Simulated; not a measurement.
Input of a run:

input.yaml

```yaml
crystal:
  lattice:
    - [4.0763099881, 0.0, 0.0]
    - [-2.0381549941, 3.5301880034, 0.0]
    - [0.0, 0.0, 7.351467]
  atoms:
    - { symbol: Sr, position: [0.0, 0.0, 0.0] }
    - { symbol: As, position: [0.3333333333, 0.6666666667, 0.282043] }
    - { symbol: As, position: [0.6666666667, 0.3333333333, 0.717957] }
    - { symbol: Mn, position: [0.3333333333, 0.6666666667, 0.612317], spin: 4.0 }
    - { symbol: Mn, position: [0.6666666667, 0.3333333333, 0.387683], spin: -4.0 }
hamiltonian:
  xc: pbesol
  pseudopotentials: { kind: paw }
magnetization:
  spin_polarized: true
kpoints:
  mp_grid: { grid: [8, 8, 4] }
scf:
  occupations: { method: fermi_dirac, width: 0.05 }
output:
  forces: true
  stress: true
  eigenvalues: true
  write_density: true
  write_potential: true
  elf: true
  volumetric_format: npy
```

Potentials or basis: built-in PAW.

Run with:

```sh
$ dft run input.yaml --threads 2 --pin off --max-ram 5632MiB --backend cpu --events-out ev --progress --plain --runs-dir out
```

(1) What does it give for the net moment?

(2) Predict the absolute moment.

## Answers

(1) 0.00 μB per cell.

(2) 7.59 μB per cell.
